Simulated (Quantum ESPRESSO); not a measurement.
Write the native input for Quantum ESPRESSO 7.5 that does the following.

```
Task                : density of states
Functional          : PBE
Potentials or basis : GBRV 1.5 PBE
Cutoff              : 612 eV
Density cutoff      : 4898 eV
k mesh              : 7 × 7 × 7
Occupations         : methfessel-paxton, width 0.136 eV
Spin                : no spin polarisation
Mixing beta         : 0.5
Most SCF iterations : 120
SCF threshold       : 4e-10 Ry
Dos occupations     : tetrahedra_opt
```

CsH:

```xyz
2
Lattice="3.7137 0.0000 0.0000 0.0000 3.7137 0.0000 0.0000 0.0000 3.7137" Properties=species:S:1:pos:R:3 pbc="T T T"
Cs    0.0000    0.0000    0.0000
H     1.8569    1.8569    1.8569
```

The cell comes from a database or a generator and needn't be the stable form of this composition.

The cell isn't the ideal one: volume scaled by 0.92.

The input as run:

pw.in

```
&CONTROL
  calculation = 'scf'
  prefix = 'pwscf'
  outdir = './tmp'
  pseudo_dir = './pseudo'
  tprnfor = .true.
  tstress = .true.
  disk_io = 'low'
/
&SYSTEM
  ibrav = 0
  nat = 2
  ntyp = 2
  ecutwfc = 45
  ecutrho = 360
  nbnd = 10
  occupations = 'smearing'
  smearing = 'mp'
  degauss = 0.00999582
/
&ELECTRONS
  conv_thr = 4d-10
  electron_maxstep = 120
  mixing_beta = 0.5
/
ATOMIC_SPECIES
Cs   132.9055 cs_pbe_v1.uspp.F.UPF
H      1.0080 h_pbe_v1.4.uspp.F.UPF
CELL_PARAMETERS angstrom
   3.7137414799    0.0000000000    0.0000000000
   0.0000000000    3.7137414799    0.0000000000
   0.0000000000    0.0000000000    3.7137414799
ATOMIC_POSITIONS crystal
Cs     0.0000000000    0.0000000000    0.0000000000
H      0.5000000000    0.5000000000    0.5000000000
K_POINTS automatic
7 7 7 0 0 0
```

nscf.in

```
&CONTROL
  calculation = 'nscf'
  prefix = 'pwscf'
  outdir = './tmp'
  pseudo_dir = './pseudo'
  disk_io = 'low'
/
&SYSTEM
  ibrav = 0
  nat = 2
  ntyp = 2
  ecutwfc = 45
  ecutrho = 360
  nbnd = 10
  occupations = 'tetrahedra_opt'
/
&ELECTRONS
  conv_thr = 1d-08
  electron_maxstep = 120
  mixing_beta = 0.5
/
ATOMIC_SPECIES
Cs   132.9055 cs_pbe_v1.uspp.F.UPF
H      1.0080 h_pbe_v1.4.uspp.F.UPF
CELL_PARAMETERS angstrom
   3.7137414799    0.0000000000    0.0000000000
   0.0000000000    3.7137414799    0.0000000000
   0.0000000000    0.0000000000    3.7137414799
ATOMIC_POSITIONS crystal
Cs     0.0000000000    0.0000000000    0.0000000000
H      0.5000000000    0.5000000000    0.5000000000
K_POINTS automatic
11 11 11 0 0 0
```

dos.in

```
&DOS
  prefix = 'pwscf'
  outdir = './tmp'
  fildos = 'dos.dat'
  Emin = -9
  Emax = 16
  DeltaE = 0.05
/
```

Potentials or basis: GBRV 1.5 PBE.

The run is started by

```bash
$ OMP_NUM_THREADS=1 pw.x -in pw.in > pw.out
$ OMP_NUM_THREADS=1 pw.x -in nscf.in > nscf.out
$ OMP_NUM_THREADS=1 dos.x -in dos.in > dos.out
```

It gave:

The pressure is 1.6 GPa and the band gap on the k mesh is 3.17 eV, indirect (least direct gap 3.21 eV).

Caveat: this smearing can shift energies of a crystal with a gap; spin-orbit coupling is left out, which moves the levels of the heavy elements; an odd mesh through Γ misses points on the zone boundary, where band edges often lie.

It took 43 s on 1 thread of Arm Neoverse N1 (shared host), peak memory 0.17 GiB.
